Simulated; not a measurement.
TaP under strains and displacements

The calculation used DFT PBE, scalar-relativistic, plane waves, PAW.

Settings: cutoff 420 eV, Γ-centred mesh 18×18×18 on the computed 4-atom cell, Gaussian smearing of 0.10 eV; no spin polarisation.

Reference cell:

```xyz
4
Lattice="-1.6650 1.6650 5.6950 1.6650 -1.6650 5.6950 1.6650 1.6650 -5.6950" Properties=species:S:1:pos:R:3 pbc="T T T"
Ta    0.0000    0.0000    0.0000
Ta    0.0000    1.6650    2.8475
P     0.0000    0.0000    5.6950
P     1.6650    0.0000    2.8475
```

Each variant moves atoms of this cell by the vectors given, if any (Å), and then applies a symmetric strain (tensor components, Cartesian axes). The reference cell isn't relaxed at this level. Energies are per atom at zero smearing, counted from the lowest variant. Pressure is positive in compression.

1. strain (xx yy zz yz xz xy, %) 4.42 4.42 1.42 0.00 0.00 0.00
2. strain (xx yy zz yz xz xy, %) 5.45 5.45 3.95 0.00 0.00 0.00
3. strain (xx yy zz yz xz xy, %) -1.59 -1.59 7.41 0.00 0.00 0.00

```tsv
result	ΔE (meV/atom)	P (GPa)
A	47.7	-9.09
B	346.6	24.13
C	0.0	-4.48
```

Problem. Which variant gave which result?

Solution. A is 2, B is 3, C is 1. The pressure falls as the cell grows: from the smallest volume to the largest the variants are 3, 1, 2.

Spin–orbit coupling is left out, which can shift energies with elements as heavy as these.

Run times: 3 timed runs behind this (PBE single point; inputs of 4 atoms) took 48 to 60 s of wall time each, on one thread (processor not recorded). The program was a development build.
